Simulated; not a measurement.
Mo2N: how the energy converges with the cutoff

Mo2N, R-3m, a = 2.882 Å, c = 15.006 Å. The structure is a Materials Project entry; whether it is the stable form wasn't checked. The program: r2SCAN, PAW, cutoff varied, Γ-centred 18×18×18 mesh on 3 atoms, Gaussian smearing 0.10 eV; no spin polarisation. Single points at one geometry, the cutoff alone changed; ΔE is the energy at zero smearing over the run at 850 eV. The runs up to 460 eV lie under the cutoff recommended for these PAW datasets.

```
cutoff (eV)  ΔE (meV/atom)
        150       15235.90
        200        3351.25
        250         695.33
        300         143.09
        350          27.46
        380          11.94
        460           4.05
        500           3.07
        520           2.66
        600              ?
        700           0.36
```

Assume ΔE falls exponentially with the cutoff, fit y = ln ΔE against x, the cutoff in eV, to the other rows, and predict the missing value.

y = 9.631, 8.117, 6.544, 4.963, 3.313, 2.480, 1.399, 1.122, 0.978, -1.022. Means x = 381.0, y = 3.7525; Σ(Δx)² = 252290, ΣΔxΔy = -5004; the slope is their ratio. y = 11.31 − 0.01984 x, a factor of ten per 116 eV. At 600 eV this gives ΔE = 0.55 meV/atom. The run gave 1.25, a ratio of 0.44. Between neighbouring rows the decay runs from a factor of ten per 70 eV to one per 332 eV, so one exponential is only a rough guide.

Cost: 12 of the runs behind this (r2SCAN single point; inputs of 3 atoms) took 6.6 s to 1.8 min of wall time each (median 19 s), on one thread of Intel Xeon 6975P-C (Granite Rapids) or Intel Xeon at 2.5 GHz (Skylake/Cascade Lake). Launch command: `dft run input.yaml --threads 1 --pin off --max-ram 2560MiB --backend cpu --events-out ev --progress --plain --runs-dir out`. The hosts were shared with other jobs. The program was a development build.
